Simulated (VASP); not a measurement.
CaO2, 3 atoms in the cell. The structure is tetragonal, space group I4/mmm (No. 139). Conventional cell: a = 3.280 Å, b = 3.280 Å, c = 6.715 Å, α = 90.00°, β = 90.00°, γ = 90.00°. Ca (site symmetry 4/mmm) is surrounded by 10 O at 2.44 to 2.61 Å. Around O (site symmetry 4mm) lie 1 O at 1.50 Å. The cell comes from a database or a generator and needn't be the stable form of this composition.

```yaml
Program: VASP 6.6.1
Task: evGW0 quasiparticle levels
Functional: PBEsol
Potentials_or_basis: VASP PAW PBE potentials, release 64 (Ca_sv_GW, O_GW)
Cutoff: 450 eV
k_mesh: 6 × 6 × 6
Occupations: gaussian, width 0.01 eV
Spin: no spin polarisation
Cutoff_of_the_response_function: 100
Frequency_points: 48
Empty_bands: 121
GW_scheme: evGW0
GW_iterations: 4
Further_INCAR_settings: ALGO = EVGW0; EDIFF = 1e-08; NBANDS = 132
```

Potentials or basis: VASP PAW PBE potentials, release 64 (Ca_sv_GW, O_GW).

Command:

```sh
$ cat potpaw_PBE.64/Ca_sv_GW/POTCAR potpaw_PBE.64/O_GW/POTCAR > POTCAR
$ cp INCAR.step1 INCAR
$ mpirun -np 1 vasp_std > vasp.out
$ cp INCAR.step2 INCAR
$ mpirun -np 1 vasp_std > vasp.out
$ cp INCAR.step3 INCAR
$ mpirun -np 1 vasp_std > vasp.out
```

Hardware: 1 thread of Intel(R) Xeon(R) 6975P-C (Granite Rapids) (shared host).

Q: How long does it take, and how much memory?

A: It took 73 min on 1 thread of Intel(R) Xeon(R) 6975P-C (Granite Rapids) (shared host), peak memory 0.78 GiB. Counts: scf iterations 0, k points 30.
